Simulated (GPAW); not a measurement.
# HgS (P3_221) in GPAW: equation of state

How stiff is HgS in PBEsol, and what volume does it want? The cell is scaled to several volumes.

Program: GPAW 26.7.0. These are calculated values, not measurements. Logs are shortened: lines on timing, memory, paths and dates and some standing lists are left out, and cuts for length are marked. The log counts tension as positive stress, the text compression.

### 1 Starting point

It takes space group P3_221 (No. 154, trigonal). The conventional cell has a = 4.145 Å, b = 4.145 Å, c = 9.496 Å, α = 90.00°, β = 90.00°, γ = 120.00°. Around Hg (site symmetry 2) lie 2 S at 2.37 Å. S (site symmetry 2) has 2 Hg at 2.37 Å as nearest neighbours.

Measurements of this composition are mostly on another form, of space group No. 152.

### 2 Equation of state, PBEsol

run.py reads:

```python
from ase import Atoms
from ase.eos import EquationOfState
from ase.io import Trajectory
from ase.units import GPa
from ase.parallel import parprint
from gpaw import GPAW, PW, setup_paths

setup_paths.insert(0, '.')

atoms = Atoms(['Hg', 'Hg', 'Hg', 'S', 'S', 'S'],
              cell=[[4.145, 0.0, 0.0],
                    [-2.0725, 3.5896752987, 0.0],
                    [0.0, 0.0, 9.496]],
              scaled_positions=[[0.2802, 0.2802, 0.0],
                                [0.0, 0.7198, 0.3333333333],
                                [0.7198, 0.0, 0.6666666667],
                                [0.5111, 0.5111, 0.5],
                                [0.0, 0.4889, 0.8333333333],
                                [0.4889, 0.0, 0.1666666667]],
              pbc=True)

traj = Trajectory('eos.traj', 'w')
volumes, energies = [], []
for x in [0.94, 0.96, 0.98, 1.0, 1.02, 1.04, 1.06]:
    a = atoms.copy()
    a.set_cell(atoms.cell * x**(1 / 3), scale_atoms=True)
    calc = GPAW(mode=PW(600),
                xc='PBEsol',
                kpts={'size': (8, 8, 3), 'gamma': True},
                occupations={'name': 'fermi-dirac', 'width': 0.05},
                nbands=44,
                convergence={'density': 1e-05, 'energy': 1e-05},
                maxiter=150,
                txt=f'eos-{x:.2f}.txt')
    a.calc = calc
    energies.append(a.get_potential_energy(force_consistent=True))
    volumes.append(a.get_volume())
    p = -a.get_stress()[:3].mean() / GPa
    calc.write(f'eos-{x:.2f}.gpw')
    traj.write(a)
    parprint(f'{x:.2f} {volumes[-1]:10.4f} A^3 {energies[-1]:14.6f} eV {p:9.3f} GPa', flush=True)

v0, e0, B = EquationOfState(volumes, energies, eos='birchmurnaghan').fit()
parprint(f'V0 = {v0:.4f} A^3, E0 = {e0:.6f} eV, B0 = {B / GPa:.2f} GPa')
```

Potentials or basis: PAW data sets generated in the run's folder for this functional, pw.

Started as:

```console
> gpaw-setup -f PBEsol Hg S
> OMP_NUM_THREADS=1 mpirun -n 4 gpaw python run.py
```

Standard output:

```text
__  _  _
 | _ |_)|_||  |
 |__||  | ||/\| - 26.7.0

Input parameters:
  mode=PW(ecut=600.0),
  convergence={'density': 1e-05, 'energy': 1e-05},
  kpts=MonkhorstPack(size=(8, 8, 3), gamma=True),
  maxiter=150,
  nbands=44,
  occupations=Occupations(name='fermi-dirac', width=0.05),
  xc=XC(name='PBEsol')

Diagonalizing LCAO Hamiltonian
Converting LCAO to pw mode

         S

                  Hg
               S
         Hg

                S
             Hg

Atoms  # Å, Bohr magnetons
|   | symbol |         x |        y |        z |    initial magnetic moments |
|---|--------|-----------|----------|----------|-----------------------------|
| 0 |     Hg |  0.568860 | 0.985294 | 0.000000 | ( 0.0000,  0.0000,  0.0000) |
| 1 |     Hg | -1.461332 | 2.531102 | 3.100717 | ( 0.0000,  0.0000,  0.0000) |
| 2 |     Hg |  2.922665 | 0.000000 | 6.201433 | ( 0.0000,  0.0000,  0.0000) |
| 3 |      S |  1.037631 | 1.797230 | 4.651075 | ( 0.0000,  0.0000,  0.0000) |
| 4 |      S | -0.992561 | 1.719166 | 7.751791 | ( 0.0000,  0.0000,  0.0000) |
| 5 |      S |  1.985122 | 0.000000 | 1.550358 | ( 0.0000,  0.0000,  0.0000) |

Unit cell  # Å
| periodic |         x |        y |        z |  lengths |     angles |
|----------|-----------|----------|----------|----------|------------|
|      yes |  4.060384 | 0.000000 | 0.000000 | 4.060384 |  90.000000 |
|      yes | -2.030192 | 3.516396 | 0.000000 | 4.060384 |  90.000000 |
|      yes |  0.000000 | 0.000000 | 9.302150 | 9.302150 | 120.000000 |

Number of symmetries: 2
Symmetry operations  # r_c * U_cc + t_c -> r_c
|   | kind |            matrix            |
|---|------|------------------------------|
| 0 |  E   |  1, 0, 0,  0, 1, 0,  0, 0, 1 |
| 1 |  C2  |  0, 1, 0,  1, 0, 0,  0, 0,-1 |

BZ-sampling:
  Number of BZ points: 192
  Number of IBZ points: 57

  Monkhorst-Pack size: [8, 8, 3]
  Monkhorst-Pack shift: [0.0625, 0.0625, 0.0]

K-points  # in reciprocal-cell coordinates
|     |                                coordinates |     weight |
|-----|--------------------------------------------|------------|
|   0 | (  0.00000000,   0.00000000,   0.00000000) | 0.00520833 |
|   1 | (  0.00000000,   0.00000000,   0.33333333) | 0.01041667 |
|   2 | (  0.12500000,  -0.12500000,  -0.33333333) | 0.01041667 |
|   3 | (  0.12500000,  -0.12500000,   0.00000000) | 0.01041667 |
|   4 | (  0.12500000,  -0.12500000,   0.33333333) | 0.01041667 |
|   5 | (  0.12500000,   0.00000000,  -0.33333333) | 0.02083333 |
|   6 | (  0.12500000,   0.00000000,   0.00000000) | 0.02083333 |
|   7 | (  0.12500000,   0.00000000,   0.33333333) | 0.02083333 |
|   8 | (  0.12500000,   0.12500000,   0.00000000) | 0.01041667 |
|   9 | (  0.12500000,   0.12500000,   0.33333333) | 0.02083333 |
| ... |                                            |            |
|  56 | (  0.50000000,   0.50000000,   0.33333333) | 0.01041667 |

Plane wave coefficients: 4452
Cutoff: 600.0 eV

Spin-components: 1 (collinear spins)
Bands:           44
Projectors:      33
Spin-degeneracy: 2
Datatype:        complex128

Parallelization:
  kpt:    4
  domain: 1
  band:   1

Density:
  Valence electrons: 72.0
  Components: 1
  Grid points: [24 24 54]
  Charge: 0.0  # |e|

Potential:
  Grid points: [24 24 54]

species:
  Hg:
    name:    Mercury
    Z:       80.0
    valence: 18
    core:    62
    charge:  0.0  # [|e|]
    compensation charges:
      type: gauss
      rc: 0.41  # [Å]
      lmax: 2
    cutoffs:
      filter: 2.17  # [Å]
      core: 2.06  # [Å]
    projectors
    | kind |    occ | energy [eV] | rcut [Å] |
    |------|--------|-------------|----------|
    |   6s |  2.000 |      -6.832 |    1.307 |
    |   5p |  6.000 |     -66.590 |    1.291 |
    |   6p |  0.000 |      -1.002 |    1.291 |
    |   5d | 10.000 |      -9.910 |    1.302 |
    |    s |        |      20.379 |    1.307 |
    |    d |        |      17.301 |    1.302 |

    Using partial waves for Hg as LCAO basis

  S:
    name:    Sulfur
    Z:       16.0
    valence: 6
    core:    10
    charge:  0.0  # [|e|]
    compensation charges:
      type: gauss
      rc: 0.24  # [Å]
      lmax: 2
    cutoffs:
      filter: 1.77  # [Å]
      core: 1.66  # [Å]
    projectors
    | kind |    occ | energy [eV] | rcut [Å] |
    |------|--------|-------------|----------|
    |   3s |  2.000 |     -17.192 |    0.974 |
    |   3p |  4.000 |      -6.978 |    0.979 |
    |    s |        |      10.020 |    0.974 |
    |    p |        |      20.234 |    0.979 |
    |    d |        |       0.000 |    0.900 |

    Using partial waves for S as LCAO basis

Reference energy: -1631551.463664  # eV

eigensolver:
  PPCG
  Converge bands: occupied
  niter=2

density mixing:
  MSR1-Mixer
  Pratt-step length: 0.05
  Maximum mixing coefficient: 0.75
  Old densities: 10
  SVD Regularization: 0.005
  Good broyden scale: 1.0
  Trust region scale: 1.0
  Backstep threshold: 4.0
  History deletion threshold: 6.0
  Fourier metric: weight=20.0, sigma=0.015

occupation numbers:
  Fermi-Dirac:
    width: 0.0500  # eV

poisson solver:
  ecut: 4800.0  # eV

xc functional:
  name: PBEsol with 2 nearest neighbor stencil

convergence criteria:
- Maximum integral of absolute [dens]ity change: 1e-05 electrons / valence electron
- Maximum [total energy] change in last 3 cyles: 1e-05 eV / valence electron
- Maximum integral of absolute [eigenst]ate change: 4e-08 eV^2 / valence electron
maximum number of iterations: 150

SCF iterations
|iter     | |      energy | eigst |  dens |
|---------|-|-------------|-------|-------|
|iter:   1| |  -19.278827 | +0.09 |       |
|iter:   2| |  -19.001731 | -1.36 | -1.29 |
|iter:   3| |  -17.915970 | -1.13 | -1.34 |
|iter:   4| |  -17.921732 | -2.21 | -1.76 |
|iter:   5| |  -17.939081 | -2.77 | -2.15 |
|iter:   6| |  -17.942032 | -3.68 | -2.89 |
|iter:   7| |  -17.942353 | -4.27 | -3.58 |
|iter:   8| |  -17.942375c| -5.04 | -4.01 |
|iter:   9| |  -17.942382c| -5.52 | -4.60 |
|iter:  10| |  -17.942383c| -6.51 | -5.01c|
|iter:  11| |  -17.942383c| -7.17 | -5.28c|
|iter:  12| |  -17.942383c| -7.56c| -5.51c|

Converged in 12 steps
Energy contributions relative to reference atoms: (reference = -1631551.463664)

Energy contributions:
  Kinetic:          92.760890
  Coulomb:         -76.162914
  Zero:             -6.352813
  External:          0.000000
  Xc:              -28.187546
  Entropy:          -0.000000
  Spinorbit:         0.000000
  ----------------------------
  Free energy:     -17.942383
  Extrapolated:    -17.942383

dipole moment: (-13.565310, -23.495806, -32.319040)  # |e|*Ang

Fermi level: 6.277
Eigenvalues  # (at kpt = [0.000, 0.000, 0.000])
| band index |      eig [eV] | occ [0-2] |
|------------|---------------|-----------|
|          0 |       -57.726 |     2.000 |
|        ... |               |           |
|         28 |         1.056 |     2.000 |
|         29 |         3.393 |     2.000 |
|         30 |         3.842 |     2.000 |
|         31 |         3.842 |     2.000 |
|         32 |         4.145 |     2.000 |
|         33 |         5.011 |     2.000 |
[... 8 lines left out ...]
|         42 |        11.936 |     0.000 |
|         43 |        11.936 |     0.000 |

Gap: 1.556 eV
Transition (v -> c):
  (s=0, k=1, n=35, [0.00, 0.00, 0.33]) -> (s=0, k=0, n=36, [0.00, 0.00, 0.00])
Direct/indirect transitions are different
Direct gap: 1.613 eV
Transition at: (s=0, k=0, n=35, [0.00, 0.00, 0.00])

Stress tensor  # eV/Ang^3
|         x |         y |         z |
|-----------|-----------|-----------|
| -0.033930 |  0.000000 | -0.000000 |
|  0.000000 | -0.033929 |  0.000000 |
| -0.000000 |  0.000000 | -0.045617 |

# Writing to eos-0.94.gpw (mode='')
```

Run time: 18 min. Hardware: 4 MPI ranks of Intel Xeon at 2.50GHz (Skylake/Cascade Lake), shared host; peak memory 0.52 GiB.

What came out:

- Equilibrium volume: 23.93 Å³/atom
- Bulk modulus at fixed shape and positions: 65 GPa
- Pressure derivative of the bulk modulus: 4.9

Energy against volume, from the lowest point:
```tsv
volume (Å³/atom)	energy (meV/atom)
22.136	31.73
22.607	16.53
23.078	6.55
23.549	1.21
24.020	0.00
24.491	2.47
24.962	8.19
```

Caveat: the cell was scaled at fixed shape and fractional positions, which overstates the stiffness of a crystal with free parameters, most of all of layers and chains.
